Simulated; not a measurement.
## NbIr: do energies and stresses tell the same story?

Method: DFT r2SCAN, scalar-relativistic, plane waves, PAW.

Settings: cutoff 500 eV, Γ-centred mesh 14×14×12 on the computed 2-atom cell, Gaussian smearing of 0.10 eV; no spin polarisation.

Relaxed cell: P4/mmm, a = 2.861 Å, b = 2.861 Å, c = 3.870 Å, α = 90.00°, β = 90.00°, γ = 90.00°, 2 atoms in the primitive cell. Whether it is the stable form of this composition wasn't checked.

Energies at zero smearing and pressures from the stress tensor, at volumes with shape and atoms relaxed:
```csv
V (Å³/atom),E − E(first) (meV/atom),P (GPa)
14.890,0.00,19.40
15.365,-41.53,8.92
15.840,-54.33,0.00
16.315,-42.75,-7.57
16.791,-10.45,-14.01
```

Check P = −dE/dV between neighbouring volumes, and get the bulk modulus from the pressures alone.

With 1 eV/Å³ = 160.2 GPa:
| middle V (Å³/atom) | −ΔE/ΔV (GPa) | mean P (GPa) |
| --- | --- | --- |
| 15.127 | 14.001 | 14.156 |
| 15.603 | 4.316 | 4.459 |
| 16.078 | -3.905 | -3.786 |
| 16.553 | -10.887 | -10.792 |

The two differ by 0.16 GPa at most. The mean of two end pressures misses the average over a step by about ΔV² P″/12, up to 0.14 GPa here; with that taken off 0.02 GPa remains. Around V = 15.840 Å³/atom, the two neighbours give B = −V ΔP/ΔV = 15.840 × 16.49 / 0.950 = 274.8 GPa, against B0 = 273.5 GPa from the Birch–Murnaghan fit of the energies.

Spin–orbit coupling is left out, which can shift energies with elements as heavy as these.

Wall times with 2 atoms in the input, where recorded: r2SCAN single point, 64 s; r2SCAN fixed-volume relaxation (4 runs), 73 to 77 s each; r2SCAN cell relaxation, 1.8 min. They ran on one thread of Arm Neoverse V1. Launch command: `dft run input.yaml --threads 1 --pin off --max-ram 2560MiB --backend cpu --events-out ev --progress --plain --runs-dir out`. Each time covers all that its run computed. The hosts were shared, so the times are rough. The program was a development build.
